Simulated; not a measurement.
# YbAl3 (Pm-3m): notebook

Runs on YbAl3. Level: PBEsol. Tasks: band structure.

Everything below comes from runs of the program. Logs are shortened: lines on timing, memory, paths and dates and some standing lists are left out, and cuts for length are marked.

## (1) The structure

Symmetry: Pm-3m, No. 221, cubic system. Conventional cell: a = 4.292 Å, b = 4.292 Å, c = 4.292 Å, α = 90.00°, β = 90.00°, γ = 90.00°. Yb (site symmetry m-3m) has 12 Al at 3.03 Å as nearest neighbours. Al (site symmetry 4/mmm) has 4 Yb at 3.03 Å and 8 Al at 3.03 Å as nearest neighbours.

The cell comes from a database or a generator and needn't be the stable form of this composition.

## (2) Band structure, PBEsol, collinear spin, ferromagnetic start

The input, input.yaml:

```yaml
crystal:
  lattice:
    - [4.2921, 0.0, 0.0]
    - [0.0, 4.2921, 0.0]
    - [0.0, 0.0, 4.2921]
  atoms:
    - { symbol: Yb, position: [0.0, 0.0, 0.0], spin: 1.0 }
    - { symbol: Al, position: [0.5, 0.0, 0.5] }
    - { symbol: Al, position: [0.5, 0.5, 0.0] }
    - { symbol: Al, position: [0.0, 0.5, 0.5] }
kpoints:
  mp_grid: { grid: [6, 6, 6] }
  band_path:
    path:
      - [0.0, 0.0, 0.0]
      - [0.0, 0.5, 0.0]
      - [0.5, 0.5, 0.0]
      - [0.0, 0.0, 0.0]
      - [0.5, 0.5, 0.5]
      - [0.0, 0.5, 0.0]
    npoints: 10
scf:
  occupations: { method: fermi_dirac, width: 0.05 }
hamiltonian:
  xc: pbesol
  pseudopotentials: { kind: all_electron, datasets: crystal }
magnetization:
  spin_polarized: true
output:
  forces: true
  stress: true
  eigenvalues: true
  elf: true
  volumetric_format: npy
```

Potentials or basis: all-electron PAW datasets made for the crystal.

Started as:

```bash
dft run input.yaml --threads 4 --pin off --max-ram 12288MiB --backend cpu --events-out ev --progress --plain --runs-dir out
```

What it wrote:

```text
Warning: RAYON_NUM_THREADS=4 ignored (pool sized by the plan → 4); use --threads N
hamiltonian.pseudopotentials.datasets: crystal makes datasets for this crystal and solves the spheres of its atoms anew in each pass: cutoff 300.0 eV, the density's 1200.0 eV; for an error of 0.50 meV an atom under PBE, 2.0 meV for the cell; an energy difference from a run of another recipe may be off by several times the error for the cell, under r2SCAN by more, where some 0.1 meV an atom stays at smaller errors; Al in spheres of 1.376 Å, 3 of its electrons in bands; Yb in spheres of 1.376 Å, 24 of its electrons in bands
band count auto-derived: 22 (N_el = 33.0; filled up to band 17; 21 by the electrons, moments and atoms)
Engine: dft, aarch64-unknown-linux-gnu
Pseudopotentials: kind: all_electron
Pseudopotential: Yb, paw, valence charge 24, recommended cutoff 300 eV (normal), crystal/all_electron/pbesol/scalar/gaussian/Yb, Koelling and Harmon's equation, gaussian nucleus
Pseudopotential: Al, paw, valence charge 3, recommended cutoff 300 eV (normal), crystal/all_electron/pbesol/scalar/gaussian/Al, Koelling and Harmon's equation, gaussian nucleus
Functional definition: PBEsol
  exchange = pbesol_x
  correlation = pbesol_c
a search for the magnetic state begins, with frozen cores and fixed partial waves. It gives no result and prints no iterations
the search for the magnetic state of this step took 28 SCF iterations with frozen cores. It stayed in its first state, in which the spheres begin
Crystal: 4 atoms, lattice volume = 79.070 Å³
Basis set: ecut = 300 eV, 925 PW (Γ), exchange–correlation on 50×50×50 points (8 copies of the dense FFT grid, shifted against one another)
Bands: 22, of which v1, the nominal top of the filled ones, is band 17 counted from 1 (16 counted from 0)
Symmetry: 48 space group operations
Space group: Pm-3m (ITA 221), of the structure as read, at distance tolerance 4.3e-5 Å
Magnetic group: BNS 221.92 (UNI 1594), of the structure as read, at distance tolerance 4.3e-5 Å
k-points: 20 of 216
Non-local potential: Yb, projectors of the file, l = 0: 2, l = 1: 2, l = 2: 1, l = 3: 2
Non-local potential: Al, projectors of the file, l = 0: 1, l = 1: 1
PAW form: soft (Blöchl's): semilocal exchange-correlation on the pseudo side does not see the compensation charge
PAW one-centre angular grid: Yb, 590 points (default); XC on its mesh's 1827 points in the sphere
PAW one-centre angular grid: Al, 110 points (default); XC on its mesh's 2005 points in the sphere
Initial density: read from a saved state, or passed on in memory by an earlier SCF of this step, an earlier step, the calling program or the single point that the run made first
Starting moments: Σ|m| = 1 μB on 1 of 4 sites; this step starts from the density that it was given
Initial wavefunctions: pseudopotential atomic-orbital guess
Functional: x = pbesol(κ = 0.804, μ = 0.12345679012345678), c = pbesol(β = 0.046)
iter 1 solved again at ethr=1.77e-4 eV; its pass at ethr=1.00e-1 eV (dr2=5.83e-2 eV) is discarded
SCF iter   1: F=—  HF=-402210.053781 eV  |F-HF|=—  |Δ(HF+E_count)|=         —  Δρ=9.63e-3 (↑9.63e-3 ↓9.63e-3)  dr2=7.60e-2  dr2_m=3.54e-12  M=0.000 μB ∫|m|=0.000 μB  β_m=0.30  ethr=1.77e-4  ⟨swp⟩=5.2  Hψ=5818  notcnv=0
preconditioner: auto → Resta (q_TF=auto, 2.359 Å⁻¹)  ε∞=8.0  [insulator: Δε(μ)=0.222 eV  Ē_g=8.779 eV  σ=0.050 eV  W_gap=0.51  n_scr=18 (ndim 8)  ℏωp=23.3 eV  f_vac=0.009  D(μ)=2.01/eV (n_scr^D=18)  ε∞_Penn≈8.0]
spin=Collinear: Resta preconditioning applied to the charge; magnetization (m = ρ↑ − ρ↓) channel mixes plain (no charge-response kernel on spin).
SCF iter   2: F=—  HF=-402210.122184 eV  |F-HF|=—  |Δ(HF+E_count)|=   6.84e-2  Δρ=3.52e-2 (↑3.52e-2 ↓3.52e-2)  dr2=4.62e0  dr2_m=6.07e-12  M=-0.000 μB ∫|m|=0.000 μB  β_m=0.15  ethr=1.77e-4  ⟨swp⟩=3.9  Hψ=2334  notcnv=0  recentre
preconditioner: auto → Kerker (q_TF=auto, 2.359 Å⁻¹)  [metal: Δε(μ)=0.066 eV  Ē_g=4.342 eV  σ=0.050 eV  W_gap=0.32  n_scr=18 (ndim 8)  ℏωp=20.9 eV  f_vac=0.009  D(μ)=7.54/eV (n_scr^D=92)]
spin=Collinear: Kerker preconditioning applied to the charge; magnetization (m = ρ↑ − ρ↓) channel mixes plain (no charge-response kernel on spin).
SCF iter   3: F=—  HF=-402209.995098 eV  |F-HF|=—  |Δ(HF+E_count)|=   1.27e-1  Δρ=7.01e-3 (↑7.01e-3 ↓7.01e-3)  dr2=3.88e-2  dr2_m=2.26e-12  M=0.000 μB ∫|m|=0.000 μB  β_m=0.03  ethr=1.77e-4  ⟨swp⟩=3.8  Hψ=2346  notcnv=0
SCF iter   4: F=—  HF=-402209.944345 eV  |F-HF|=—  |Δ(HF+E_count)|=   5.08e-2  Δρ=7.89e-3 (↑7.89e-3 ↓7.89e-3)  dr2=6.70e-2  dr2_m=2.25e-12  M=0.000 μB ∫|m|=0.000 μB  β_m=0.08  ethr=1.17e-4  ⟨swp⟩=2.0  Hψ=1576  notcnv=0
SCF iter   5: F=—  HF=-402209.946168 eV  |F-HF|=—  |Δ(HF+E_count)|=   1.82e-3  Δρ=2.18e-2 (↑2.18e-2 ↓2.18e-2)  dr2=1.77e0  dr2_m=2.48e-12  M=-0.000 μB ∫|m|=0.000 μB  β_m=0.16  ethr=1.17e-4  ⟨swp⟩=3.1  Hψ=2508  notcnv=0  recentre
SCF iter   6: F=—  HF=-402209.857578 eV  |F-HF|=—  |Δ(HF+E_count)|=   8.86e-2  Δρ=1.05e-2 (↑1.05e-2 ↓1.05e-2)  dr2=3.60e-1  dr2_m=9.49e-13  M=-0.000 μB ∫|m|=0.000 μB  β_m=0.61  ethr=1.17e-4  ⟨swp⟩=2.8  Hψ=1758  notcnv=0
SCF iter   7: F=—  HF=-402209.827402 eV  |F-HF|=—  |Δ(HF+E_count)|=   3.02e-2  Δρ=5.89e-3 (↑5.89e-3 ↓5.89e-3)  dr2=1.27e-1  dr2_m=1.11e-13  M=-0.000 μB ∫|m|=0.000 μB  β_m=0.81  ethr=1.17e-4  ⟨swp⟩=2.4  Hψ=1754  notcnv=0
iter 8 solved again at ethr=1.03e-5 eV; its pass at ethr=1.17e-4 eV (dr2=3.39e-3 eV) is discarded
SCF iter   8: F=—  HF=-402209.817175 eV  |F-HF|=—  |Δ(HF+E_count)|=   1.02e-2  Δρ=8.94e-4 (↑8.94e-4 ↓8.94e-4)  dr2=2.88e-3  dr2_m=3.40e-15  M=-0.000 μB ∫|m|=0.000 μB  β_m=0.81  ethr=1.03e-5  ⟨swp⟩=2.3  Hψ=3642  notcnv=0
eigensolver tolerance schedule: the retry pair's looser diagonalisation over-reported the residual by 0.17 of it (diagonalisation noise at 0.19 of the residual, at the tolerance the schedule requests for it); recorded, not acted on — ethr = c·dr2/N_el stays at c = 1.0e-1
SCF iter   9: F=—  HF=-402209.817318 eV  |F-HF|=—  |Δ(HF+E_count)|=   1.42e-4  Δρ=1.05e-3 (↑1.05e-3 ↓1.05e-3)  dr2=4.63e-3  dr2_m=4.03e-16  M=0.000 μB ∫|m|=0.000 μB  β_m=0.87  ethr=8.74e-6  ⟨swp⟩=2.0  Hψ=1574  notcnv=0
SCF iter  10: F=—  HF=-402209.816906 eV  |F-HF|=—  |Δ(HF+E_count)|=   4.11e-4  Δρ=4.02e-4 (↑4.02e-4 ↓4.02e-4)  dr2=6.98e-4  dr2_m=1.33e-15  M=0.000 μB ∫|m|=0.000 μB  β_m=0.80  ethr=8.74e-6  ⟨swp⟩=2.0  Hψ=1574  notcnv=0
SCF iter  11: F=—  HF=-402209.816859 eV  |F-HF|=—  |Δ(HF+E_count)|=   4.75e-5  Δρ=1.70e-4 (↑1.70e-4 ↓1.70e-4)  dr2=1.29e-4  dr2_m=7.96e-16  M=0.000 μB ∫|m|=0.000 μB  β_m=0.49  ethr=2.12e-6  ⟨swp⟩=2.0  Hψ=1562  notcnv=0
SCF iter  12: F=—  HF=-402209.816848 eV  |F-HF|=—  |Δ(HF+E_count)|=   1.08e-5  Δρ=4.12e-5 (↑4.12e-5 ↓4.12e-5)  dr2=7.62e-6  dr2_m=4.65e-16  M=0.000 μB ∫|m|=0.000 μB  β_m=0.46  ethr=3.90e-7  ⟨swp⟩=2.0  Hψ=1560  notcnv=0
SCF iter  13: F=—  HF=-402209.816849 eV  |F-HF|=—  |Δ(HF+E_count)|=   9.38e-7  Δρ=5.42e-6 (↑5.42e-6 ↓5.42e-6)  dr2=4.66e-8  dr2_m=2.50e-16  M=0.000 μB ∫|m|=0.000 μB  β_m=0.46  ethr=2.31e-8  ⟨swp⟩=3.0  Hψ=1666  notcnv=0
SCF iter  14: F=—  HF=-402209.816849 eV  |F-HF|=—  |Δ(HF+E_count)|=   6.12e-8  Δρ=7.06e-6 (↑7.05e-6 ↓7.06e-6)  dr2=2.08e-7  dr2_m=1.65e-16  M=0.000 μB ∫|m|=0.000 μB  β_m=0.73  ethr=1.41e-10  ⟨swp⟩=4.2  Hψ=2426  notcnv=0
SCF iter  15: F=-402209.816849 eV  HF=-402209.816849 eV  |F-HF|=9.41e-8  |Δ(HF+E_count)|=   2.85e-9  Δρ=3.20e-6 (↑3.20e-6 ↓3.20e-6)  dr2=4.18e-8  dr2_m=5.79e-17  M=0.000 μB ∫|m|=0.000 μB  ethr=1.41e-10  ⟨swp⟩=2.8  Hψ=1616  notcnv=0
WARN: the starting moments were not kept: the SCF closed with an absolute magnetisation of 1.0e-8 μB, where they sum to 1 μB in size (1 site). That is at most 0.1 of that sum. Measured as dr2_m measures the in/out step, that magnetisation stands 9.9e-17 eV from none, at or under the dr2_threshold of 1.0e-7 eV: it is no larger than a step whose dr2_m would equal this threshold. The system may hold no moment; this SCF shows only that its start led to no more than that. This SCF took its magnetisation from a saved state (the deck's checkpoint.read, a session's seed or a resume), or from the single point or search that the run made first, and not from the starting moments. Where the run's atoms have moved since that state, how it is taken is a key of its own (checkpoint.density_extrapolation: follow_atoms, where typed, takes the whole of its magnetisation to them with its atoms, but for some exceptions; the density_extrapolation keyword of a session's seed is the same key). To be rid of a resumed run's state, run its deck in a fresh run directory. To be rid of the state of a single point that the run made first, give starting moments in the input or, where a deck that gives them still makes one, type scf.lower_state_search: off. To try another start, run it without that state. A second SCF, from the converged charge density, with the starting moments and any scf.initial_density.shell_occupations laid on it anew, would have followed, and was not run: the deck does not ask for one (magnetization.retry_lost_moments is false, the default). To let it run, set magnetization.retry_lost_moments: true and run the deck again, where that key's refused combinations let it; where memory then withholds it, that run's warning says so.
SCF 1 converged in 15 iterations: F = -402209.816849 eV  dr2 = 4.18e-8
  Residual-converged pass: ⟨swp⟩=3.2  Hψ=1628  notcnv=0  max |occ|·‖R‖ = 6.6e-6 eV (tolerance 6.7e-6 eV)  dr2=4.17e-8  dr2_m=5.72e-17  dr2_onsite=9.52e-8  max |Δocc| = 5.9e-10
NSCF: frozen V_eff on 51 k-points
SCF converged after 15 iterations
Magnetization: 0.0000 μB (16.5000 up, 16.5000 down)
Absolute magnetization: 0.0000 μB (∫|ρ↑−ρ↓|)
Spin contamination: 0.0425 ħ² per cell (⟨S²⟩ above its minimum at these occupations)
Per-site moments (μB) at R_I (Å): [(8.608299682756607e-9, 1.2519263689064468), (-1.201173192308491e-10, 1.2519263689064468), (-1.201174930696175e-10, 1.2519263689064468), (-1.20117496344729e-10, 1.2519263689064468)]
Free energy (F): -402209.816849 eV
Harris-Foulkes:  -402209.816849 eV  (|F-HF|=9.41e-8)
Internal energy: -402209.796639 eV  (E = F + TS)
E sigma→0 (E₀):  -402209.806744 eV
Entropy (-TS):   -0.020210 eV (-5.052 meV/atom)
Past the cutoff: the bands carry plane waves up to 1.75 times it, of which those up to 1.5 times it add -0.000243 eV an atom, each by itself; the spheres take 0.000081 eV an atom off the energy for waves past 1.75 times it
By the cutoff:   a pressure is off by up to 0.005 GPa (1.2 times the spheres' own share and the shells' term, over an atom's volume, and 0.004 GPa: a bound that held against runs at twice the plane waves)
Past the cutoffs: a stress includes 0.0011 GPa for waves and charges beyond them, in addition to the slope of what the spheres take
In the spheres:  the bands' charges fall short by 4.0e-7 e at most (sound up to 1e-3)
Fermi energy:    10.983569 eV
--- Per-component energies (eV) ---
  E_band       = 77.021240
  E_kinetic    = 280.869620
  E_local      = -5481.537819  (includes V_loc(G=0)·N_el)
  E_nonlocal   = -1055.500276
  E_hartree    = 2688.604052
  E_xc         = -161.011084
  E_vxc        = -204.556157  (∫ρ·V_xc dr)
  E_paw        = -408330.512265  (= ΣΔE_a)
  E_vpaw       = -12033.578944  (= ΣTr[D̂ρ^β])
  E_ewald      = -3344.846724
  E_smearing   = -0.020210  (= −TS)
  E_closure    = 13194.137856  (closes the sum)
  Σ components = -402209.816849   (vs F -402209.816849, Δ=0.00e0)
  The terms above E_closure are by the made datasets' own strengths, without shells solved beside the bands.
--- Forces (eV/Å), atoms counted from 1 ---
  atom   1  Yb     0.00000000    -0.00000000    -0.00000000
  atom   2  Al    -0.00000000     0.00000000    -0.00000000
  atom   3  Al    -0.00000000    -0.00000000     0.00000000
  atom   4  Al     0.00000000     0.00000000     0.00000000
  max |Σ_I F_I| component: 1.64e-31 eV/Å
--- Stress (GPa, compression-positive) ---
       -4.991086       0.000000       0.000000
        0.000000      -4.991086       0.000000
        0.000000       0.000000      -4.991086
  P = ⅓ Tr σ = -4.9911 GPa (-49.911 kbar)
--- Band table (eV; the first three rows and the last of 40) ---
  k-point 0 ↑: bands = ["-40.0621", "-12.3639", "-12.3639", "-12.3639", "2.0036", "8.7484", "8.7484", "9.7324", "9.7324", "9.7324", "10.5456", "10.5456", "10.5456", "10.6160", "10.8187", "10.8187", "10.8187", "12.6786", "13.8119", "13.8119"]
  k-point 1 ↑: bands = ["-40.0619", "-12.3789", "-12.3627", "-12.3627", "2.2577", "7.4791", "8.9486", "9.7638", "9.7638", "10.3060", "10.5390", "10.5467", "10.5467", "10.6116", "10.7800", "10.7800", "10.9806", "13.3095", "13.3095", "13.7231"]
  k-point 2 ↑: bands = ["-40.0615", "-12.4087", "-12.3602", "-12.3602", "2.9932", "5.7430", "9.5174", "9.8304", "9.8304", "10.4996", "10.5321", "10.5413", "10.5413", "10.6031", "10.6804", "10.6804", "11.9181", "12.5902", "12.8278", "12.8278"]
  k-point 19 ↓: bands = ["-40.0600", "-12.4061", "-12.4061", "-12.4061", "6.6400", "6.6400", "6.6400", "7.3341", "9.0727", "9.0727", "9.0727", "10.6064", "10.6064", "10.6064", "10.6366", "10.6366", "10.6366", "10.6760", "12.1318", "16.2009"]
```

Run time: 16 s. Hardware: 4 threads of Arm Neoverse V1, shared host; peak memory 0.77 GiB.

Results:

```
Free energy             : -402209.8168 eV
Pressure                : -5.0 GPa
Band gap along the path : none (metal or under the smearing width)
Net moment              : 0.00 μB per cell
Absolute moment         : 0.00 μB per cell
```

Levels at the corners of the path, in eV from the Fermi level:
Spin up:
| point | band 12 | band 13 | band 14 | band 15 | band 16 | band 17 | band 18 | band 19 | band 20 | band 21 |
| --- | --- | --- | --- | --- | --- | --- | --- | --- | --- | --- |
| Γ | -0.44 | -0.44 | -0.37 | -0.16 | -0.16 | -0.16 | 1.70 | 2.83 | 2.83 | 2.83 |
| X | -0.46 | -0.43 | -0.38 | -0.35 | -0.35 | 0.77 | 1.72 | 1.72 | 2.06 | 3.37 |
| M | -0.37 | -0.37 | -0.37 | -0.34 | 0.16 | 0.16 | 1.62 | 1.95 | 3.53 | 3.53 |
| Γ | -0.44 | -0.44 | -0.37 | -0.16 | -0.16 | -0.16 | 1.70 | 2.83 | 2.83 | 2.83 |
| R | -0.38 | -0.38 | -0.38 | -0.35 | -0.35 | -0.35 | -0.31 | 1.15 | 5.22 | 5.22 |
| X | -0.46 | -0.43 | -0.38 | -0.35 | -0.35 | 0.77 | 1.72 | 1.72 | 2.06 | 3.37 |
Spin down:
| point | band 12 | band 13 | band 14 | band 15 | band 16 | band 17 | band 18 | band 19 | band 20 | band 21 |
| --- | --- | --- | --- | --- | --- | --- | --- | --- | --- | --- |
| Γ | -0.44 | -0.44 | -0.37 | -0.16 | -0.16 | -0.16 | 1.70 | 2.83 | 2.83 | 2.83 |
| X | -0.46 | -0.43 | -0.38 | -0.35 | -0.35 | 0.77 | 1.72 | 1.72 | 2.06 | 3.37 |
| M | -0.37 | -0.37 | -0.37 | -0.34 | 0.16 | 0.16 | 1.62 | 1.95 | 3.53 | 3.53 |
| Γ | -0.44 | -0.44 | -0.37 | -0.16 | -0.16 | -0.16 | 1.70 | 2.83 | 2.83 | 2.83 |
| R | -0.38 | -0.38 | -0.38 | -0.35 | -0.35 | -0.35 | -0.31 | 1.15 | 5.22 | 5.22 |
| X | -0.46 | -0.43 | -0.38 | -0.35 | -0.35 | 0.77 | 1.72 | 1.72 | 2.06 | 3.37 |

Caveat: an open f shell can end in a state above the lowest; spin-orbit coupling is left out, which moves the levels of the heavy elements; without U or exact exchange the f levels are misplaced, which can close gaps and shift moments and volumes; the starting moments weren't kept. The state reached can hang on the start; a lower one may exist.

## (3) Band structure, PBEsol, collinear spin, ferromagnetic start

input.yaml: that of step 2 with these lines changed.

```diff
@@ -25,3 +25,6 @@
   xc: pbesol
-  pseudopotentials: { kind: all_electron, datasets: crystal }
+  pseudopotentials:
+    kind: all_electron
+    lapw: { basis_error: 0.002 }
+    dirac_shells: { Al: ["2p"], Yb: ["4p", "3d"] }
 magnetization:
@@ -32,3 +35 @@
   eigenvalues: true
-  elf: true
-  volumetric_format: npy
```

Potentials or basis: all-electron LAPW, inner shells corrected to Dirac's equation.

Started as:

```bash
dft run input.yaml --threads 4 --pin off --max-ram 12288MiB --backend cpu --events-out ev --progress --plain --runs-dir out
```

Wall time 26 s (4 threads of Arm Neoverse V1, shared host); peak memory 0.57 GiB.

Results (log left out):

```yaml
Free_energy: -402646.6038 eV
Pressure: -5.0 GPa
Band_gap_along_the_path: none (metal or under the smearing width)
Net_moment: 0.00 μB per cell
Absolute_moment: 0.00 μB per cell
```

Levels at the corners of the path, in eV from the Fermi level:
Spin up:
```csv
point,band 31,band 32,band 33,band 34,band 35,band 36
Γ,-0.37,-0.17,-0.17,-0.17,1.70,2.83
X,-0.39,-0.35,-0.35,0.77,1.72,1.72
M,-0.37,-0.34,0.16,0.16,1.62,1.95
Γ,-0.37,-0.17,-0.17,-0.17,1.70,2.83
R,-0.38,-0.35,-0.35,-0.35,-0.31,1.15
X,-0.39,-0.35,-0.35,0.77,1.72,1.72
```
Spin down:
```csv
point,band 31,band 32,band 33,band 34,band 35,band 36
Γ,-0.37,-0.17,-0.17,-0.17,1.70,2.83
X,-0.39,-0.35,-0.35,0.77,1.72,1.72
M,-0.37,-0.34,0.16,0.16,1.62,1.95
Γ,-0.37,-0.17,-0.17,-0.17,1.70,2.83
R,-0.38,-0.35,-0.35,-0.35,-0.31,1.15
X,-0.39,-0.35,-0.35,0.77,1.72,1.72
```

Caveat: an open f shell can end in a state above the lowest; spin-orbit coupling is left out, which moves the levels of the heavy elements; without U or exact exchange the f levels are misplaced, which can close gaps and shift moments and volumes; the starting moments weren't kept. The state reached can hang on the start; a lower one may exist.
